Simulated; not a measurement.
Crystal: CaMn2As2.

```xyz
5
Lattice="4.0003 0.0000 0.0000 -2.0002 3.4644 0.0000 0.0000 0.0000 6.9955" Properties=species:S:1:pos:R:3 pbc="T T T"
As    0.0000    2.3096    1.8951
As    2.0002    1.1548    5.1004
Mn    2.0002    1.1548    2.6872
Mn    0.0000    2.3096    4.3083
Ca    0.0000    0.0000    0.0000
```

The cell is a database's computed one.

| Property | Result |
| --- | --- |
| Program | unnamed code |
| Task | relaxation of cell and atoms |
| Functional | PBEsol |
| Potentials or basis | built-in PAW |
| Cutoff | 420 eV (not typed: the program's choice for these potentials) |
| k mesh | 8 × 8 × 4 |
| Occupations | fermi-dirac, width 0.05 eV |
| Spin | collinear spin, ferromagnetic start |
| Starting moments | [0.0, 0.0, 4.0, 4.0, 0.0] μB |

At the start: volume 19.39 Å³/atom.

Problem. How do energy, volume and symmetry change on relaxing?

Solution. It ends after 7 steps and the volume is 18.08 Å³/atom (-6.8 %); space group P-3m1 (No. 164, to 0.05 Å); moment 4.39 μB per cell.

Step by step:
| step | energy change (eV) | largest force (eV/Å) | volume (Å³) |
| --- | --- | --- | --- |
| 1 | 0.0000 | 0.3049 | 96.95 |
| 2 | -0.0903 | 0.3460 | 91.57 |
| 3 | -0.1060 | 0.1774 | 89.97 |
| 4 | -0.1091 | 0.0186 | 90.46 |
| 5 | -0.1091 | 0.0147 | 90.40 |
| 6 | -0.1092 | 0.0006 | 90.38 |
| 7 | -0.1084 | 0.0007 | 90.38 |

Final structure:
```
As Mn Ca
1.0
     3.88635    0.00000    0.00000
    -1.94317    3.36568    0.00000
     0.00000    0.00000    6.91001
As Mn Ca
2 2 1
Direct
  0.33333 0.66667 0.27146
  0.66667 0.33333 0.72854
  0.66667 0.33333 0.38739
  0.33333 0.66667 0.61261
  0.00000 0.00000 0.00000
```

Caveat: the plane-wave basis is chosen anew once the cell has moved, so the energies of steps on either side of that aren't comparable; only a ferromagnetic start was run, and an antiferromagnetic order may lie lower in energy; the PAW data sets come from PBE, with cores solved anew for the run's functional, which leaves a small shift of forces and pressure.

Time and hardware: the PBEsol cell relaxation behind this (5 atoms in its input) needed 64 s on 2 threads of Intel Xeon Platinum 8259CL (Skylake/Cascade Lake), with a peak memory of 0.65 GiB. Command: `dft run input.yaml --threads 2 --pin off --max-ram 5632MiB --backend cpu --events-out ev --progress --plain --runs-dir out`. The host was shared, so the time is rough. The program was a development build.
